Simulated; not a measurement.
## PH6NO4 — coordination and H-2 quadrupole coupling

Cell: a computed structure from the Materials Project (it need not be an observed phase), taken as it stands.

```cif
data_PH6NO4
_symmetry_space_group_name_H-M 'I-42d'
_symmetry_Int_Tables_number 122
_cell_length_a 7.3873
_cell_length_b 7.3873
_cell_length_c 7.9485
_cell_angle_alpha 90.000
_cell_angle_beta 90.000
_cell_angle_gamma 90.000
loop_
_atom_site_label
_atom_site_type_symbol
_atom_site_symmetry_multiplicity
_atom_site_Wyckoff_symbol
_atom_site_fract_x
_atom_site_fract_y
_atom_site_fract_z
H1 H 16 e 0.3854 0.5195 0.0739
H7 H 8 d 0.2500 0.3547 0.3750
P P 4 a 0.0000 0.5000 0.2500
N N 4 b 0.0000 0.0000 0.5000
O O 16 e 0.3488 0.9124 0.6407
```

One atom of each set is listed; the run and its k-mesh use a cell of 24 atoms with edges of 6.56, 6.56, 6.56 Å.

All values are calculated (DFT, r2SCAN, plane waves and PAW, scalar-relativistic, 500 eV cutoff, Γ-centred 5×5×5 k-points, Fermi–Dirac smearing 0.02 eV), not measured.

Q(H-2) = 2.858 mb.

Question: Order the H environments from the weakest to the strongest quadrupole coupling.
A. H7: 2 O at 1.21 Å, angle 176°
B. H1: 1 N at 1.04 Å; also 1 O at 1.88 Å

Answer: A (0.028 MHz, η = 0.33), B (0.179 MHz, η = 0.03).

At H7 V_zz points along the line of its two bonds (within 2°). At H1 V_zz points along its bond to N (within 2°). Like point charges on the first shell alone (each adding as 1/d³) would put H7 above H1: the kind of neighbour, the covalent part of each bond and the atoms beyond the first shell count as well.

The largest force is 0.5 eV/Å, so the atoms aren't at the calculated equilibrium and relaxing them would move these values. The lattice is static: at room temperature ammonium may turn and average the couplings of its hydrogen.

The run behind this (24 atoms in its input) took 59 s on one thread of Arm Neoverse V2. Command: `dft run input.yaml --threads 1 --pin off --max-ram 2560MiB --backend cpu --events-out ev --progress --plain --runs-dir out`. The host was shared with other jobs. The program was a development build.
